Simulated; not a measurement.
Convergence of BRh with the half-step-shifted k-point mesh

These are results of DFT PBE, scalar-relativistic, plane waves, PAW, not measurements.

```xyz
4
Lattice="3.3771 0.0000 0.0000 -1.6885 2.9246 0.0000 0.0000 0.0000 4.0957" Properties=species:S:1:pos:R:3 pbc="T T T"
B     0.0000    0.0000    0.0000
B     0.0000    0.0000    2.0478
Rh    1.6885    0.9749    3.0718
Rh    0.0000    1.9498    1.0239
```

The plane-wave cutoff is 420 eV and the occupation rule is Gaussian smearing, 0.1 eV. The spin treatment is unpolarised.

The atoms stay fixed while the half-step-shifted k-point mesh is varied. ΔE is the energy extrapolated to zero smearing, less that of the reference run (15×15×10 Γ-centred mesh, Gaussian smearing 0.1 eV). The cell isn't necessarily relaxed at this level. Pressure is positive in compression. The shift lowers the symmetry that the mesh keeps.

| shifted mesh | ΔE (meV/atom) | P (GPa) | largest change of a force component (eV/Å) | irreducible points |
| --- | --- | --- | --- | --- |
| 6×6×4 | 3.64 | 3.50 | 0.064 | 24 |
| 6×6×6 | 0.61 | 3.45 | 0.014 | 36 |
| 12×12×8 | -0.19 | 3.39 | 0.015 | 168 |

Cost: 3 timed runs behind this (PBE single point; inputs of 4 atoms) needed 0.59 to 1.8 s of wall time each, on 2 threads (processor not recorded). The program was a development build.
